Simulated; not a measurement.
# ZrS2: the effect of functional

Crystal: ZrS2.

```
CELL_PARAMETERS angstrom
3.76378 0.00000 0.00000
-1.88189 3.25953 0.00000
0.00000 0.00000 6.15956
ATOMIC_POSITIONS crystal
Zr 0.00000 0.00000 0.00000
S 0.33333 0.66667 0.23791
S 0.66667 0.33333 0.76209
```

The cell is a database's computed one.

The cell isn't the ideal one: volume scaled by 1.06.

Alike in all runs:

- Program: an electronic-structure code
- Task: single point
- Potentials or basis: all-electron LAPW, scalar-relativistic
- Cutoff: 193 eV (chosen from the basis error)
- Basis error allowed: 0.002 eV/atom
- k mesh: 8 × 8 × 5
- Occupations: fermi-dirac, width 0.05 eV
- Spin: no spin polarisation

```csv
functional,gap on the mesh (eV),pressure (GPa),largest force (eV/Å)
LDA,0.96,-8.6,0.89
PBEsol,1.01,-6.8,0.76
r2SCAN,?,?,?
```

Question: What does the run with functional r2SCAN give?

Answer: gap on the mesh 1.38 eV; pressure -4.8 GPa; largest force 0.66 eV/Å.

Caveats: an odd mesh through Γ misses points on the zone boundary, where band edges often lie; this functional lacks dispersion, which binds the layers, so the pressure and a relaxed spacing across them are unreliable (some runs).

Wall-clock times with 3 atoms in the input: LDA single point, 8 s; PBEsol single point, 8.9 s; r2SCAN single point, 11 s. They ran on 2 threads of Arm Neoverse V1. This isn't a like-for-like benchmark. The hosts were shared, and the program was a development build.
